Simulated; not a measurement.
**Ti3AlC: how the energy converges with the cutoff**

Ti3AlC, Pm-3m, a = 4.170 Å. The structure is a Materials Project entry; whether it is the stable form wasn't checked. The program: PBE, PAW, cutoff varied, Γ-centred 8×8×8 mesh on 5 atoms, Gaussian smearing 0.10 eV; no spin polarisation. Single points at one geometry, the cutoff alone changed; ΔE is the energy at zero smearing over the run at 850 eV (runs within 0.3 meV/atom of it are left out). The runs up to 380 eV lie under the cutoff recommended for these PAW datasets.

| cutoff (eV) | ΔE (meV/atom) |
| --- | --- |
| 150 | ? |
| 200 | 3523.47 |
| 250 | 720.90 |
| 300 | 119.88 |
| 350 | 14.63 |
| 380 | 4.74 |
| 420 | 1.89 |
| 460 | 1.06 |
| 520 | 0.55 |

Task: Assume ΔE falls exponentially with the cutoff, fit y = ln ΔE against x, the cutoff in eV, to the other rows, and predict the missing value.

Result: y = 8.167, 6.581, 4.786, 2.683, 1.556, 0.637, 0.058, -0.598. Means x = 360.0, y = 2.9837; Σ(Δx)² = 81000, ΣΔxΔy = -2365; the slope is their ratio. y = 13.50 − 0.02920 x, a factor of ten per 79 eV. At 150 eV this gives ΔE = 9136.20 meV/atom. The run gave 14943.17, a ratio of 0.61. Between neighbouring rows the decay runs from a factor of ten per 55 eV to one per 211 eV, so one exponential is only a rough guide. The fast fall gives way to a slow tail, so a fit to low cutoffs promises convergence too early.

Time and hardware: 12 of the runs behind this (PBE single point; inputs of 5 atoms) took 2.5 to 9.8 s of wall time each (median 3.8 s), on one thread of Arm Neoverse V1 or Intel Xeon at 2.7 GHz. Launch command: `dft run input.yaml --threads 1 --pin off --max-ram 2560MiB --backend cpu --events-out ev --progress --plain --runs-dir out`. The hosts were shared, so the times are rough. The program was a development build.
